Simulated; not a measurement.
## Response of ZnSe to small distortions

```
Zn Se
1.0
     0.00000    2.83380    2.83380
     2.83380    0.00000    2.83380
     2.83380    2.83380    0.00000
Zn Se
1 1
Cartesian
  0.0000 0.0000 0.0000
  4.2507 4.2507 4.2507
```

Atoms are numbered in the order listed.

The conventional cell has a = 5.668 Å, b = 5.668 Å, c = 5.668 Å, α = 90.00°, β = 90.00°, γ = 90.00°. Zn (atom 1) is surrounded by 4 Se at 2.45 Å. Se (atom 2) has 4 Zn at 2.45 Å as nearest neighbours.

The geometry is COD entry 9008857, unchecked; take it as a test cell.

The calculation used an electronic-structure code, DFT, LDA, PAW with the program's default frozen-core files, scalar-relativistic.

Sampling and basis: a Γ-centred 8×8×8 k mesh, Fermi–Dirac smearing of 0.03 eV, cutoff 420 eV, no spin polarisation; the PAW files were made with PBE, and the program remakes their frozen cores for this functional.

The unchanged cell is at -3.40 GPa.

Semilocal functionals give too small gaps.

x, y and z are the Cartesian axes of the cell as listed; fractional coordinates follow a strain, and an engineering shear is twice the off-diagonal strain component.

Vzz stands for the principal value of largest size of the field-gradient tensor, whatever its axis.

(1) One change gave: energy change +4.3 meV/atom; stress change (xx, yy, zz, yz, xz, xy) 0.11, 0.11, 0.11, -1.03, -1.03, -1.03 GPa, compression positive; change of the force on Se2 (0.075, 0.075, 0.075) eV/Å; Vzz in 10²¹ V/m²: Zn1 0 → 1.12 (η = 0.00), Se2 0 → 1.31 (η = 0.00); gap on the k mesh 1.03 → 0.99 eV. Which change was it?
A. equal xy, yz and zx engineering shear strains of +3 %
B. equal xy, yz and zx engineering shear strains of +1 %
C. equal xy, yz and zx engineering shear strains of -1 %
D. equal xy, yz and zx engineering shear strains of +2 %
E. equal xy, yz and zx engineering shear strains of -3 %
F. equal xy, yz and zx engineering shear strains of -2 %

Answers

(1) D. For equal xy, yz and zx engineering shear strains of -3 %: energy change +10.7 meV/atom; stress change (xx, yy, zz, yz, xz, xy) 0.27, 0.27, 0.27, 1.76, 1.76, 1.76 GPa, compression positive; change of the force on Zn1 (0.167, 0.167, 0.167) eV/Å; Vzz in 10²¹ V/m²: Zn1 0 → -1.68 (η = 0.00), Se2 0 → -1.93 (η = 0.00); gap on the k mesh 1.03 → 0.96 eV. For equal xy, yz and zx engineering shear strains of -1 %: energy change +1.1 meV/atom; stress change (xx, yy, zz, yz, xz, xy) 0.03, 0.03, 0.03, 0.55, 0.55, 0.55 GPa, compression positive; change of the force on Se2 (-0.047, -0.047, -0.047) eV/Å; Vzz in 10²¹ V/m²: Zn1 0 → -0.57 (η = 0.00), Se2 0 → -0.66 (η = 0.00); gap on the k mesh 1.03 → 1.00 eV. For equal xy, yz and zx engineering shear strains of -2 %: energy change +4.7 meV/atom; stress change (xx, yy, zz, yz, xz, xy) 0.12, 0.12, 0.12, 1.14, 1.14, 1.14 GPa, compression positive; change of the force on Zn1 (0.103, 0.103, 0.103) eV/Å; Vzz in 10²¹ V/m²: Zn1 0 → -1.13 (η = 0.00), Se2 0 → -1.29 (η = 0.00); gap on the k mesh 1.03 → 0.97 eV. For equal xy, yz and zx engineering shear strains of +1 %: energy change +1.1 meV/atom; stress change (xx, yy, zz, yz, xz, xy) 0.03, 0.03, 0.03, -0.53, -0.53, -0.53 GPa, compression positive; change of the force on Se2 (0.041, 0.041, 0.041) eV/Å; Vzz in 10²¹ V/m²: Zn1 0 → 0.57 (η = 0.00), Se2 0 → 0.66 (η = 0.00); gap on the k mesh 1.03 → 1.01 eV. For equal xy, yz and zx engineering shear strains of +3 %: energy change +9.5 meV/atom; stress change (xx, yy, zz, yz, xz, xy) 0.25, 0.25, 0.25, -1.51, -1.51, -1.51 GPa, compression positive; change of the force on Se2 (0.104, 0.104, 0.104) eV/Å; Vzz in 10²¹ V/m²: Zn1 0 → 1.68 (η = 0.00), Se2 0 → 1.97 (η = 0.00); gap on the k mesh 1.03 → 0.97 eV.

Cost: 7 timed runs behind this (inputs of 2 atoms) took 6.6 to 17 s of wall time each (median 10 s), on one thread of various Arm Neoverse and Intel Xeon processors. Launch command: `dft run input.yaml --threads 1 --pin off --max-ram 3072MiB --backend cpu --events-out ev --progress --plain --runs-dir out`. The hosts were shared, so the times are rough. The program was a development build.
